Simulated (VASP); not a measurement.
BaO2: single point with PBEsol

Crystal: BaO2.

```xyz
3
Lattice="-1.8868 1.8868 3.3771 1.8868 -1.8868 3.3771 1.8868 1.8868 -3.3771" Properties=species:S:1:pos:R:3 pbc="T T T"
Ba    0.0000    0.0000    0.0000
O     0.0000    0.0000    2.6425
O     0.0000    0.0000    4.1118
```

```json
{
  "Program": "VASP 6.6.1",
  "Task": "single point",
  "Functional": "PBEsol",
  "Potentials or basis": "VASP PAW PBE potentials, release 64 (Ba_sv, O)",
  "Cutoff": "520 eV",
  "k mesh": "10 × 10 × 10",
  "Occupations": "gaussian, width 0.02 eV",
  "Spin": "no spin polarisation",
  "Dipole correction": "no",
  "Further INCAR settings": "ALGO = Fast; EDIFF = 1e-06; NBANDS = 18"
}
```

```json
{
 "Pressure": "2.5 GPa",
 "Largest force": "0.254 eV/Å",
 "Band gap on the k mesh": "1.95 eV, direct"
}
```

Forces in eV/Å, atoms in the order of the input:
```
Ba   0.000  0.000  0.000
O    0.000  0.000 -0.254
O    0.000  0.000  0.254
```

Stress tensor (GPa, compression positive):
```
2.16 0.00 0.00
0.00 2.16 0.00
0.00 0.00 3.15
```

Levels at points of the mesh, in eV from the valence-band top:
```
           k point  band 8  band 9  band 10  band 11  band 12  band 13  band 14  band 15
(0.00, 0.00, 0.00)   -3.58   -3.58    -1.23    -1.23     3.14     4.60     5.30     7.21
(0.50, 0.00, 0.00)   -4.93   -4.79    -0.46    -0.34     3.13     4.93     5.99     7.21
(0.50, 0.50, 0.00)   -3.24   -3.18    -2.42    -0.27     5.01     6.38     6.59     8.03
(0.50, 0.50, 0.50)   -3.55   -3.55     0.00     0.00     1.95     4.48     5.91     8.02
```

Run time: 56 s on 1 thread of AMD EPYC 9R45 96-Core Processor (Zen 5), with other jobs on the host, peak memory 0.21 GiB.

Caveat: the PAW data sets were made with another functional, which shifts forces and pressure a little; spin-orbit coupling is left out, which moves the levels of the heavy elements. A hybrid or GW would open this gap; PBEsol tends to underestimate it.
